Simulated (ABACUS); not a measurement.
# TiNi (Pm-3m) in ABACUS: reference runs

Aim: a first look at TiNi with PBE, on the cell as given and on a disturbed one.

Program: ABACUS 3.10.1. These are calculated values, not measurements. Logs are shortened: lines on timing, memory, paths and dates and some standing lists are left out, and cuts for length are marked.

### 1 Starting point

It takes space group Pm-3m (No. 221, cubic). The conventional cell has a = 2.988 Å, b = 2.988 Å, c = 2.988 Å, α = 90.00°, β = 90.00°, γ = 90.00°. Ni (site symmetry m-3m) is surrounded by 8 Ti at 2.59 Å. Around Ti (site symmetry m-3m) lie 8 Ni at 2.59 Å.

The cell comes from a database or a generator and needn't be the stable form of this composition.

### 2 Single point, PBE, collinear spin, ferromagnetic start

The input, INPUT:

```
INPUT_PARAMETERS
suffix              TiNi
calculation         scf
basis_type          pw
pseudo_dir          ./
symmetry            1
dft_functional      pbe
ecutwfc             98
pseudo_rcut         10
nspin               2
nbands              20
ks_solver           dav
smearing_method     fd
smearing_sigma      0.00367493
scf_thr             1e-08
scf_nmax            100
mixing_type         broyden
mixing_beta         0.4
cal_force           1
cal_stress          1
kpar                4
```

The input, STRU:

```
ATOMIC_SPECIES
Ni 58.6934 Ni.upf
Ti 47.8670 Ti.upf

LATTICE_CONSTANT
1.8897261246

LATTICE_VECTORS
2.9880661300 0.0000000000 0.0000000000
0.0000000000 2.9880661300 0.0000000000
0.0000000000 0.0000000000 2.9880661300

ATOMIC_POSITIONS
Direct

Ni
0.0
1
0.0000000000 0.0000000000 0.0000000000 1 1 1 mag 1

Ti
0.0
1
0.5000000000 0.5000000000 0.5000000000 1 1 1 mag 1
```

The input, KPT:

```
K_POINTS
0
Gamma
9 9 9 0 0 0
```

Potentials or basis: PseudoDojo NC SR 0.4.1 PBE standard, plane waves.

Started as:

```sh
$ OMP_NUM_THREADS=1 mpirun -np 4 abacus > log
```

running log:

```text
ABACUS v3.10.1

               Atomic-orbital Based Ab-initio Computation at UStc

 ------------------------------------------------------------------------------------

 READING GENERAL INFORMATION
                           global_out_dir = OUT.TiNi/
                           global_in_card = INPUT
                               pseudo_dir = ./
                              orbital_dir =
                                    DSIZE = 4
                                    GSIZE = 1

 READING UNITCELL INFORMATION
                                    ntype = 2
                  lattice constant (Bohr) = 1.88973
              lattice constant (Angstrom) = 1

 READING ATOM TYPE 1
                               atom label = Ni
                      L=0, number of zeta = 1
                      L=1, number of zeta = 1
                      L=2, number of zeta = 1
             number of atom for this type = 1
               magnetization of element 1 = 1

 READING ATOM TYPE 2
                               atom label = Ti
                      L=0, number of zeta = 1
                      L=1, number of zeta = 1
                      L=2, number of zeta = 1
             number of atom for this type = 1
               magnetization of element 2 = 1

                        TOTAL ATOM NUMBER = 2
DIRECT COORDINATES
    atom                   x                   y                   z     mag                  vx                  vy                  vz
taud_Ni1            0.0000000000        0.0000000000        0.0000000000  1.0000        0.0000000000        0.0000000000        0.0000000000
taud_Ti1            0.5000000000        0.5000000000        0.5000000000  1.0000        0.0000000000        0.0000000000        0.0000000000

                          Volume (Bohr^3) = 180.039
                             Volume (A^3) = 26.679

 Lattice vectors: (Cartesian coordinate: in unit of a_0)
             +2.98807                  +0                  +0
                   +0            +2.98807                  +0
                   +0                  +0            +2.98807
 Reciprocal vectors: (Cartesian coordinate: in unit of 2 pi/a_0)
            +0.334665                  -0                  +0
                   -0           +0.334665                  -0
                   +0                  -0           +0.334665
 The esolver type has been set to : ksdft_pw

                PAO radial cut off (Bohr) = 10

 Read in pseudopotential file is Ni.upf
                     pseudopotential type = NC
          exchange-correlation functional = PBE
                 nonlocal core correction = 1
                        valence electrons = 18
                                     lmax = 2
                           number of zeta = 4
                     number of projectors = 6
                           L of projector = 0
                           L of projector = 0
                           L of projector = 1
                           L of projector = 1
                           L of projector = 2
                           L of projector = 2
                PAO radial cut off (Bohr) = 10

 Read in pseudopotential file is Ti.upf
                     pseudopotential type = NC
          exchange-correlation functional = PBE
                 nonlocal core correction = 1
                        valence electrons = 12
                                     lmax = 2
                           number of zeta = 4
                     number of projectors = 6
                           L of projector = 0
                           L of projector = 0
                           L of projector = 1
                           L of projector = 1
                           L of projector = 2
                           L of projector = 2
     initial pseudo atomic orbital number = 20
 The readin total magnetization is 2

 SETUP THE ELECTRONS NUMBER
            electron number of element Ni = 18
      total electron number of element Ni = 18
            electron number of element Ti = 12
      total electron number of element Ti = 12
            AUTOSET number of electrons:  = 30
                           occupied bands = 15
                                   NBANDS = 20
                                   NLOCAL = 18

%%%%%%%%%%%%%%%%%%%%%%%%%%%%%%%%%%%%%%%%%%%%%%%%%%%%%%%%%%%%%%%%%%%%%%%%%%%%%%%%%%%%%%%%%%%%%%%%%%%%%%%%%%
 Warning: the number of valence electrons in pseudopotential > 10 for Ni: [Ar] 3d8 4s2
 Warning: the number of valence electrons in pseudopotential > 4 for Ti: [Ar] 3d2 4s2
 Pseudopotentials with additional electrons can yield (more) accurate outcomes, but may be less efficient.
 If you're confident that your chosen pseudopotential is appropriate, you can safely ignore this warning.
%%%%%%%%%%%%%%%%%%%%%%%%%%%%%%%%%%%%%%%%%%%%%%%%%%%%%%%%%%%%%%%%%%%%%%%%%%%%%%%%%%%%%%%%%%%%%%%%%%%%%%%%%%

 SETUP THE PLANE WAVE BASIS
 energy cutoff for charge/potential (unit:Ry) = 392
            fft grid for charge/potential = [ 36, 36, 36 ]
                        fft grid division = [ 1, 1, 1 ]
        big fft grid for charge/potential = [ 36, 36, 36 ]
                                     nbxx = 46656
                                     nrxx = 46656

 SETUP PLANE WAVES FOR CHARGE/POTENTIAL
                    number of plane waves = 23583
                         number of sticks = 989

 PARALLEL PW FOR CHARGE/POTENTIAL
     PROC   COLUMNS(POT)             PW
        1            989          23583
 --------------- sum -------------------
        1            989          23583
                            number of |g| = 266
                                  max |g| = 35.2801
                                  min |g| = 0

----------- Double Check Mixing Parameters Begin ------------
mixing_type: broyden
mixing_beta: 0.4
mixing_gg0: 1
mixing_gg0_min: 0.1
mixing_beta_mag: 1.6
mixing_gg0_mag: 0
mixing_ndim: 8
----------- Double Check Mixing Parameters End ------------

 LATTICE VECTORS: (CARTESIAN COORDINATE: IN UNIT OF A0)
             +2.98807                  +0                  +0
                   +0            +2.98807                  +0
                   +0                  +0            +2.98807
                       right hand lattice = 1
                                   NORM_A = 2.98807
                                   NORM_B = 2.98807
                                   NORM_C = 2.98807
                           ALPHA (DEGREE) = 90
                           BETA  (DEGREE) = 90
                           GAMMA (DEGREE) = 90

 The lattice vectors have been changed (STRU_SIMPLE.cif)

(for optimal symmetric configuration:)
                             BRAVAIS TYPE = 1
                     BRAVAIS LATTICE NAME = 01. Cubic P (simple)
                                    ibrav = 1
                                    IBRAV = 1
                                  BRAVAIS = SIMPLE CUBIC
                       LATTICE CONSTANT A = 2.98807
Original cell was already a primitive cell.
                        ROTATION MATRICES = 48
              PURE POINT GROUP OPERATIONS = 48
                   SPACE GROUP OPERATIONS = 48
                              POINT GROUP = O_h
               POINT GROUP IN SPACE GROUP = O_h

 SETUP K-POINTS
                                    nspin = 2
                   Input type of k points = Monkhorst-Pack(Gamma)
                                   nkstot = 729
                       right hand lattice = 1
(for reciprocal lattice: )
                             BRAVAIS TYPE = 1
                     BRAVAIS LATTICE NAME = 01. Cubic P (simple)
                                    ibrav = 1
                       right hand lattice = 1
(for k-lattice: )
                             BRAVAIS TYPE = 1
                     BRAVAIS LATTICE NAME = 01. Cubic P (simple)
                                    ibrav = 1
                       right hand lattice = 1
                        ROTATION MATRICES = 48
                               nkstot_ibz = 35
K-POINTS REDUCTION ACCORDING TO SYMMETRY
     IBZ    DIRECT_X    DIRECT_Y    DIRECT_Z  WEIGHT  ibz2bz
       1  0.00000000  0.00000000  0.00000000  0.0014       0
       2  0.11111111  0.00000000  0.00000000  0.0082       1
       3  0.22222222  0.00000000  0.00000000  0.0082       2
       4  0.33333333  0.00000000  0.00000000  0.0082       3
       5  0.44444444  0.00000000  0.00000000  0.0082       4
       6  0.11111111  0.11111111  0.00000000  0.0165      10
[... 22 lines left out ...]
      29  0.33333333  0.33333333  0.22222222  0.0329     192
      30  0.44444444  0.33333333  0.22222222  0.0658     193
[... 5 further k points ...]

                               nkstot now = 35
[... K-POINTS DIRECT COORDINATES: 35 rows ...]

           k-point number in this process = 9
       minimum distributed K point number = 8
[... stars of the k points ...]
                             nks(nspin=2) = 18
                          nkstot(nspin=2) = 70

[... K-POINTS CARTESIAN COORDINATES: 18 rows ...]

[... K-POINTS DIRECT COORDINATES: 18 rows ...]

 SETUP PLANE WAVES FOR WAVE FUNCTIONS
     energy cutoff for wavefunc (unit:Ry) = 98
              fft grid for wave functions = [ 36, 36, 36 ]
                    number of plane waves = 3407
                         number of sticks = 277

 PARALLEL PW FOR WAVE FUNCTIONS
     PROC   COLUMNS(POT)             PW
        1            277           3407
 --------------- sum -------------------
        1            277           3407

 SETUP NONLOCAL PSEUDOPOTENTIALS IN PLANE WAVE BASIS
 Ni non-local projectors:
 projector 1 L=0
 projector 2 L=0
 projector 3 L=1
 projector 4 L=1
 projector 5 L=2
 projector 6 L=2
 Ti non-local projectors:
 projector 1 L=0
 projector 2 L=0
 projector 3 L=1
 projector 4 L=1
 projector 5 L=2
 projector 6 L=2
      TOTAL NUMBER OF NONLOCAL PROJECTORS = 36

 Init Non-Local PseudoPotential table :
 Init Non-Local-Pseudopotential done.

                                     npwx = 2950

 Make real space PAO into reciprocal space.
       max mesh points in Pseudopotential = 1001
     dq(describe PAO in reciprocal space) = 0.01
                                    max q = 1192

 number of pseudo atomic orbitals for Ni is 4
WARNING: norm of atomic wavefunction # 4 of atomic type Ni is 0.999945, renormalized

 number of pseudo atomic orbitals for Ti is 4
WARNING: norm of atomic wavefunction # 3 of atomic type Ti is 0.999984, renormalized
WARNING: norm of atomic wavefunction # 4 of atomic type Ti is 0.999619, renormalized

 -------------------------------------------
 SELF-CONSISTENT
 -------------------------------------------
                                 init_chg = atomic

 PW ALGORITHM --------------- ION=   1  ELEC=   1--------------------------------
          total magnetism (Bohr mag/cell) = 0.570312
       absolute magnetism (Bohr mag/cell) = 0.570317
                        nelec for spin up = 15.2852
                      nelec for spin down = 14.7148

 Density error is 0.605738411067
                          Error Threshold = 0.01
----------------------------------------------------------
     Energy           Rydberg                 eV
----------------------------------------------------------
 E_KohnSham     -454.1178358840      -6178.5901314514
 E_Harris       -447.2782431457      -6085.5326982107
 E_Fermi        1.2593396093         17.1341944039
----------------------------------------------------------
[... 199 lines left out ...]
 Density error is 2.21974175396e-09
                          Error Threshold = 8.21376497511e-11
----------------------------------------------------------
     Energy           Rydberg                 eV
----------------------------------------------------------
 E_KohnSham     -454.3431741590      -6181.6560159691
 E_KS(sigma->0) -454.3420952264      -6181.6413363374
 E_Harris       -454.3434398469      -6181.6596308381
 E_band         -32.3916026789       -440.7103637855
 E_one_elec     -226.5252331131      -3082.0339111166
 E_Hartree      129.0119262257       1755.2973066247
 E_xc           -60.3158856603       -820.6397248972
 E_Ewald        -296.5118237459      -4034.2503273166
 E_entropy(-TS) -0.0021578653        -0.0293592634
 E_descf        0.0000000000         0.0000000000
 E_exx          0.0000000000         0.0000000000
 E_Fermi        1.2276416156         16.7029210739
----------------------------------------------------------

 charge density convergence is achieved
 final etot is -6181.656016 eV
 EFERMI = 16.702921074 eV

 STATE ENERGY(eV) AND OCCUPATIONS    NSPIN == 2
SPIN UP :
 1/9 kpoint (Cartesian) = 0.0000 0.0000 0.0000 (2945 pws)
       1       -86.9137     0.00137174
       2       -47.2824     0.00137174
       3       -47.2824     0.00137174
       4       -47.2824     0.00137174
       5       -40.4475     0.00137174
       6       -16.5637     0.00137174
[... 12 lines left out ...]
      19        19.3051    3.42485e-26
      20        25.3443    1.19917e-78
[... 93 lines left out ...]
       4       -47.2821      0.0164609
       5       -40.4398      0.0164609
       6       -16.5989      0.0164609
[... 12 lines left out ...]
      19        19.2493    1.25447e-24
      20        24.4728    5.34552e-70

[... levels at 12 further k points ...]

------------------------------------------------------------------------------------------
 TOTAL-FORCE (eV/Angstrom)
------------------------------------------------------------------------------------------
                       Ni1         0.0000000000         0.0000000000         0.0000000000
                       Ti1         0.0000000000         0.0000000000         0.0000000000
------------------------------------------------------------------------------------------

----------------------------------------------------------------
 TOTAL-STRESS (KBAR)
----------------------------------------------------------------
        39.0470257250         0.0000000000         0.0000000000
         0.0000000000        39.0470257250        -0.0000000000
         0.0000000000         0.0000000000        39.0470257250
----------------------------------------------------------------
 TOTAL-PRESSURE: 39.047026 KBAR

 --------------------------------------------
 !FINAL_ETOT_IS -6181.6560159690707223 eV
 --------------------------------------------
```

Wall time 15 s (4 MPI ranks of Intel Xeon 6975P-C (Granite Rapids), shared host); peak memory 0.4 GiB.

What came out:

```
Free energy            : -6181.6560 eV
Pressure               : 3.9 GPa
Band gap on the k mesh : none (metal or under the smearing width)
Net moment             : 0.00 μB per cell
Absolute moment        : 0.00 μB per cell
```

### 3 Single point, PBE, collinear spin, ferromagnetic start (atoms moved at random, drawn with an rms of 0.05 Å)

INPUT is that of step 2.

Edit STRU of step 2 so:

```diff
@@ -18,3 +18,3 @@
 1
-0.0000000000 0.0000000000 0.0000000000 1 1 1 mag 1
+-0.0188650000 0.0012600000 -0.0133620000 1 1 1 mag 1
 
@@ -23,2 +23,2 @@
 1
-0.5000000000 0.5000000000 0.5000000000 1 1 1 mag 1
+0.5018710000 0.4951510000 0.5095530000 1 1 1 mag 1
```

KPT is that of step 2.

Potentials or basis: PseudoDojo NC SR 0.4.1 PBE standard, plane waves.

Started as:

```sh
$ OMP_NUM_THREADS=1 mpirun -np 4 abacus > log
```

Run time: 3.3 min. Hardware: 4 MPI ranks of Intel Xeon 6975P-C (Granite Rapids), shared host; peak memory 1.1 GiB.

It converged, with:

* Free energy: -6181.6365 eV
* Pressure: 4.4 GPa
* Largest force: 0.414 eV/Å
* Band gap on the k mesh: none (metal or under the smearing width)
* Net moment: 0.00 μB per cell
* Absolute moment: 0.00 μB per cell

Forces on the atoms (eV/Å):
```
Ni   0.273 -0.081  0.301
Ti  -0.273  0.081 -0.301
```

Stress tensor (GPa, compression positive):
```
 4.31 -0.03  0.12
-0.03  4.47 -0.04
 0.12 -0.04  4.27
```

Levels at points of the mesh, in eV from the Fermi level:
Spin up:
```csv
k point,band 13,band 14,band 15,band 16,band 17,band 18
"(0.00, 0.00, 0.00)",-2.01,-2.01,0.42,0.44,2.60,2.60
```
Spin down:
```
           k point  band 11  band 12  band 13  band 14  band 15  band 16  band 17  band 18  band 19
(0.00, 0.00, 0.00)    -3.92    -2.04    -2.01    -2.01     0.42     0.44     2.59     2.60     2.62
```
